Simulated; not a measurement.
## Regular-solution view of (Ta,W) in the structure of Ta

All numbers below come from DFT r2SCAN, scalar-relativistic, plane waves, PAW. Settings: 500 eV cutoff, 14×14×14 k-mesh, Gaussian smearing of 0.10 eV, no spin polarisation.

Starting point, cell and atoms relaxed:

```
CELL_PARAMETERS angstrom
3.30466 0.00000 0.00000
0.00000 3.30466 0.00000
-1.65233 -1.65233 4.95700
ATOMIC_POSITIONS crystal
Ta 0.00000 0.00000 0.00000
Ta 0.33333 0.33333 0.66667
Ta 0.66667 0.66667 0.33333
```

W takes some of the 3 Ta sites (atoms counted from 1 above); cell and atoms relax within the symmetry of each ordered start. Mixing energies are taken at zero smearing, per mixed site, over the two end members in this structure (Im-3m (229); 18.04 and 15.91 Å³/atom), which needn't be the usual structure of either.

Spin–orbit coupling is left out, which can shift energies with elements as heavy as these.

The lowest cell of each fraction:

| x(W) | sites with W | ΔH (meV/site) |
| --- | --- | --- |
| 0.333 | 1 | -78.9 |
| 0.667 | 1 3 | -118.8 |

Q: Read these as a regular solution, ΔH = Ω x(1 − x). What Ω does each fraction give, and does one Ω describe them?

A:
```csv
x(W),x(1 − x),Ω (meV),ideal entropy (k_B/site)
0.333,0.2222,-355,0.637
0.667,0.2222,-535,0.637
```

A least-squares fit gives Ω = -445 meV. The values spread by 179 meV, so the parabola is a rough summary: ordered cells differ in their arrangement as well as their fraction, and the curve can be lopsided.

Q: What does that say about mixing at finite temperature?

A: ΔH < 0 at all fractions computed: these ordered cells lie below the end members, which points to ordering rather than separation on cooling, though a random alloy needn't have ΔH < 0. The scale |Ω|/2k_B = 2580 K shows how far up ordering could reach in mean field, but these are already ordered cells, so a random alloy would lie higher. The estimate takes small ordered cells for a random alloy and leaves out vibrations, short-range order, melting and other structures, so it gives a scale, not a phase diagram.

Cost: 4 runs of about 10 core-minutes in all, on Intel Xeon Processor @ 2.70GHz (shared hosts).